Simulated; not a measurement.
Zn as a substitutional atom in several crystals

Calculated with a plane-wave PAW code (scalar-relativistic, PAW set soft_2), not measured. Atoms are relaxed in small periodic supercells at the host's cell. Formation energies are those of the neutral defect, with atoms from and to the elements' standard states and no corrections; they are left out where an element with a U changes, an open 4f shell is known to end too high at times, atoms moved far or the cell holds a carrier in a band. Levels (charge-transition levels between lowest states, in eV over the host's valence band top) are given only between neighbouring charges that were both run, relaxed alike and hold no carrier in the host's bands; gaps are mostly too small at this level of theory, and levels shift with them. Distances are those to the atoms of the nearest element, out to 1.25 times the shortest (mean and range); atoms of other elements can lie among them. They are left out where the atom moved off its site or the cell is too small to hold the shell. Moments under 0.05 μB aren't shown.

| host | gap of the host (eV) | method | host atoms | formation energy (eV) | moment on the added atom (μB) | nearest element, host → defect (Å) | levels (eV) | notes |
| --- | --- | --- | --- | --- | --- | --- | --- | --- |
| Al2O3 (group 167), on Al | 6.0 | PBEsol | 40 | 6.21 | 0.14 | 6 O: 1.92 (1.86 to 1.97) → 2.02 (1.93 to 2.12) | (0/-1) 0.71 | a c |
| Al2O3 (group 167), on Al | 5.9 | PBE | 40 | 6.12 | 0.13 | 6 O: 1.93 (1.87 to 1.99) → 2.05 (1.95 to 2.14) | (0/-1) 0.66 | a c |
| MgO (group 225), on Mg | 4.6 | PBEsol | 32 | 2.78 | – | 6 O: 2.11 → 2.13 | – | a |
| MgO (group 225), on Mg | 4.5 | PBE | 32 | 2.79 | – | 6 O: 2.13 → 2.15 | – | a |
| AlN (group 186), on Al | 4.1 | PBEsol | 36 | – | 0.07 | 4 N: 1.89 → 1.99 (1.98 to 2.04) | – | a d |
| AlN (group 186), on Al | 4.0 | PBE | 36 | – | 0.07 | 4 N: 1.91 → 2.02 (2.00 to 2.07) | – | a d |
| Ga2O3 (group 12), on Ga | 2.2 | PBEsol | 40 | – | 0.10 | 6 O: 2.00 (1.94 to 2.08) → 2.06 (1.99 to 2.15) | – | b d |
| Ga2O3 (group 12), on Ga | 2.0 | PBE | 40 | – | 0.08 | 6 O: 2.03 (1.97 to 2.11) → 2.10 (2.02 to 2.19) | – | b d |

Notes: a, atoms kept the symmetry of the start, so a distorted state could lie lower; b, one start alone; c, the neutral cell has a partly filled level in the gap; d, the neutral cell holds a carrier in a band of the host.

Caveats: small cells.

Time and hardware: 44 of the runs behind this needed 0.62 s to 4.9 min of wall time each (median 7.2 s), on 8 threads of various Arm Neoverse and Intel Xeon processors. Among them: PBE single point (4 runs, 32 to 40 atoms), 1.6 to 5 s each; PBE cell relaxation (4 runs, 2 to 10 atoms), 1.4 to 37 s each; PBEsol cell relaxation (4 runs, 2 to 10 atoms), 1.5 to 18 s each; PBEsol relaxation (7 runs, 32 to 40 atoms), 6.2 s to 3.6 min each; PBE phonon run (3 runs), 5.3 s to 4.9 min each; PBEsol phonon run (3 runs), 4.9 s to 4.3 min each. Launch command: `dft run input.yaml --threads 8 --pin off --max-ram 16384MiB --backend cpu --events-out ev --progress --plain --runs-dir out`. Each time covers all that its run computed. The machines were shared, and the program was a development build.
